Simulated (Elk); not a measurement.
## Trends among crystals of one structure type (F-43m)

All 4 crystals share space group F-43m (No. 216) and the same kinds of sites, 2 atoms in the primitive cell. They are database entries and needn't be the stable phases. The set is a selection: crystals with gaps under 0.25 eV or an unconverged potential were left out. Cells are as listed.

Quantity: Kohn-Sham gaps on a k mesh. Level: TB-mBJ, all-electron APW+lo in Elk 11.2.3 with local patches, scalar-relativistic. Semilocal means LDA or PBEsol, as marked.

```
crystal  cell (conventional)    k mesh  smearing (eV)  semilocal  semilocal gap (eV)  TB-mBJ gap (eV)     c
    InP          a = 5.861 Å  16×16×16           0.03     PBEsol                0.60             1.71  1.22
   BeSe          a = 5.070 Å  16×16×16           0.03     PBEsol                2.39             3.44  1.22
   CdSe          a = 6.141 Å  12×12×12           0.03     PBEsol                   ?                ?     ?
   BeTe          a = 5.540 Å  16×16×16           0.03        LDA                1.77             2.52  1.18
```

**Question.** What did the calculation give for CdSe?

**Answer.** semilocal gap = 0.41 eV, TB-mBJ gap = 2.02 eV, c = 1.27.

Limits of these numbers: no spin-orbit coupling on heavy atoms; an audit marked the listed cell as up to 0.3 per cent off later refinements (InP); TB-mBJ has no energy functional, levels alone carry meaning; the listed cell is idealised, measured hot or off later refinements (BeSe, BeTe).

Timing: 8 timed runs behind this (inputs of 2 atoms) needed 27 to 52 s of wall time each (median 41 s), on one thread of Arm Neoverse V1 or Arm Neoverse V2. Launch command: `OMP_NUM_THREADS=1 elk`. The hosts were shared with other jobs.
